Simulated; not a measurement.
This session for an equation of state with a fit of PbSe, space group Pm-3m with the program, Python API holds a mistake.

Notebook, run cell by cell (the value of a cell's last expression is shown):

```python
import warnings

import dft
import numpy as np
from scipy.optimize import curve_fit
```

```python
VECTORS = np.array([
    [3.78432, 0.0, 0.0],
    [0.0, 3.78432, 0.0],
    [0.0, 0.0, 3.78432],
])
SITES = [
    ("Pb", (0.0, 0.0, 0.0)),
    ("Se", (0.5, 0.5, 0.5)),
]
```

```python
def crystal_on(cell):
    crystal = dft.Crystal(lattice=dft.Lattice.of(cell))
    for symbol, position in SITES:
        crystal = crystal.atom(symbol, position)
    return crystal

def vinet(v, e0, v0, b0, b1):
    eta = (v / v0) ** (1 / 3)
    return e0 + 2 * b0 * v0 / (b1 - 1) ** 2 * (2 - (5 + 3 * b1 * (eta - 1) - 3 * eta) * np.exp(-1.5 * (b1 - 1) * (eta - 1)))
```

```python
warnings.simplefilter("ignore", dft.DeckWarning)
```

```python
volumes, energies, pressures = [], [], []
for scale in np.linspace(0.88, 1.12, 7):
    cell = VECTORS * scale ** (1 / 3)
    job = (
        crystal_on(cell).calculation()
        .occupations("fixed")
        .functional("LDA")
        .basis(500)
        .kpoints(6, 6, 6)
        .stress()
    )
    summary = job.run(threads=1, pin="off").report
    volumes.append(abs(np.linalg.det(cell)) / len(SITES))
    energies.append(summary["free_energy_ev"] / len(SITES))
    pressures.append(np.trace(summary["stress_gpa"]) / 3)
    print(f"V = {volumes[-1]:8.4f} A^3/atom  F = {energies[-1]:.5f} eV/atom  P = {pressures[-1]:8.3f} GPa")
```

    RunWarning: iter 1: σ=0 fill of 15 bands saw a band overlap (occupied 11.5170 eV > unoccupied 10.1477 eV) — on an unconverged iterate often a transient of an unconverged empty band; one that stands at the close is told there (band_overlap_at_count); if the [...]
    RunWarning: the bands overlap at the fill by count (15 filled at each k-point of a channel): the highest filled level, 11.584462 eV at k-index 10, stands 1.4470 eV over the lowest empty one, 10.137450 eV at k-index 19, so that a fill of the lowest levels lies [...]
    V =  23.8460 A^3/atom  F = -8493.07507 eV/atom  P =    3.868 GPa
    V =  24.9299 A^3/atom  F = -8493.08965 eV/atom  P =    0.573 GPa
    V =  26.0139 A^3/atom  F = -8493.08441 eV/atom  P =   -2.019 GPa
    V =  27.0978 A^3/atom  F = -8493.06358 eV/atom  P =   -4.057 GPa
    V =  28.1817 A^3/atom  F = -8493.03051 eV/atom  P =   -5.657 GPa
    V =  29.2656 A^3/atom  F = -8492.98783 eV/atom  P =   -6.908 GPa
    V =  30.3495 A^3/atom  F = -8492.93767 eV/atom  P =   -7.878 GPa

```python
guess = (min(energies), volumes[int(np.argmin(energies))], 0.5, 4.5)
(e0, v0, b0, b1), _ = curve_fit(vinet, np.array(volumes), np.array(energies), p0=guess, maxfev=20000)
print(f"Vinet fit: V0 = {v0:.4f} A^3/atom, B0 = {160.21766 * b0:.1f} GPa, B1 = {b1:.2f}")
print("largest residual", round(1000 * float(np.abs(vinet(np.array(volumes), e0, v0, b0, b1) - energies).max()), 3), "meV/atom")
```

    Vinet fit: V0 = 25.1497 A^3/atom, B0 = 64.4 GPa, B1 = 4.46
    largest residual 0.017 meV/atom

No error stopped it. What is wrong with the input all the same?

The fault: fixed occupations, though the bands overlap at this level of theory. Mended:

```diff
--- before
+++ after
@@
         crystal_on(cell).calculation()
-        .occupations("fixed")
+        .occupations("fermi_dirac", width=0.05)
         .functional("LDA")
```

Notebook, run cell by cell (the value of a cell's last expression is shown):

(earlier cells as before)

**Cell 5**
```python
volumes, energies, pressures = [], [], []
for scale in np.linspace(0.88, 1.12, 7):
    cell = VECTORS * scale ** (1 / 3)
    job = (
        crystal_on(cell).calculation()
        .occupations("fermi_dirac", width=0.05)
        .functional("LDA")
        .basis(500)
        .kpoints(6, 6, 6)
        .stress()
    )
    summary = job.run(threads=1, pin="off").report
    volumes.append(abs(np.linalg.det(cell)) / len(SITES))
    energies.append(summary["free_energy_ev"] / len(SITES))
    pressures.append(np.trace(summary["stress_gpa"]) / 3)
    print(f"V = {volumes[-1]:8.4f} A^3/atom  F = {energies[-1]:.5f} eV/atom  P = {pressures[-1]:8.3f} GPa")
```
Output:
```text
V =  23.8460 A^3/atom  F = -8493.11927 eV/atom  P =    2.015 GPa
V =  24.9299 A^3/atom  F = -8493.12290 eV/atom  P =   -0.798 GPa
V =  26.0139 A^3/atom  F = -8493.10974 eV/atom  P =   -3.018 GPa
V =  27.0978 A^3/atom  F = -8493.08315 eV/atom  P =   -4.766 GPa
V =  28.1817 A^3/atom  F = -8493.04615 eV/atom  P =   -6.116 GPa
V =  29.2656 A^3/atom  F = -8493.00102 eV/atom  P =   -7.188 GPa
V =  30.3495 A^3/atom  F = -8492.94936 eV/atom  P =   -8.054 GPa
```

**Cell 6**
```python
guess = (min(energies), volumes[int(np.argmin(energies))], 0.5, 4.5)
(e0, v0, b0, b1), _ = curve_fit(vinet, np.array(volumes), np.array(energies), p0=guess, maxfev=20000)
print(f"Vinet fit: V0 = {v0:.4f} A^3/atom, B0 = {160.21766 * b0:.1f} GPa, B1 = {b1:.2f}")
print("largest residual", round(1000 * float(np.abs(vinet(np.array(volumes), e0, v0, b0, b1) - energies).max()), 3), "meV/atom")
```
Output:
```text
Vinet fit: V0 = 24.5910 A^3/atom, B0 = 60.5 GPa, B1 = 4.27
largest residual 0.057 meV/atom
```

Caveats:
- Absolute energies stand on the zero of these potentials, so only differences at equal settings mean something.
- The mesh is modest for a metal, so energies can be off by several to tens of meV an atom and pressures by half a GPa or more; differences at equal mesh fare better.
- Pressure is positive in compression.
- Spin-orbit coupling, which matters for elements this heavy, is left out.
- This cell is a computed structure, which may not be the phase found in nature.
- Timing: 11 s on 1 thread of Intel(R) Xeon(R) Processor @ 2.30GHz, on a shared host, peak memory 0.57 GiB.
